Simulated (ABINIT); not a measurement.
YN, 2 atoms in the cell. Symmetry: Fm-3m, No. 225, cubic system. Conventional cell: a = 4.877 Å, b = 4.877 Å, c = 4.877 Å, α = 90.00°, β = 90.00°, γ = 90.00°. Y (site symmetry m-3m) is surrounded by 6 N at 2.44 Å. N (site symmetry m-3m) has 6 Y at 2.44 Å as nearest neighbours. 

- Program: ABINIT 10.8.3 (patched build)
- Task: band structure
- Functional: PBE
- Potentials or basis: JTH PAW PBE v2.0
- Cutoff: 707 eV
- k mesh: 9 × 9 × 9
- Occupations: fermi-dirac, width 0.05 eV
- Spin: spin-orbit coupling, no magnetisation
- Fine-grid cutoff: 1306.15 eV

Potentials or basis: JTH PAW PBE v2.0.

Launch:

```bash
$ abinit run.abi > log 2>&1
```

Hardware: 1 thread of Arm Neoverse V1 (shared host).

**Question.** How long does it take, and how much memory?

**Answer.** Wall time 3.6 min on 1 thread of Arm Neoverse V1, on a shared host, peak memory 0.24 GiB. Counts: scf iterations 12, mpi ranks 1, k points 39, bands 24, plane waves 1261.
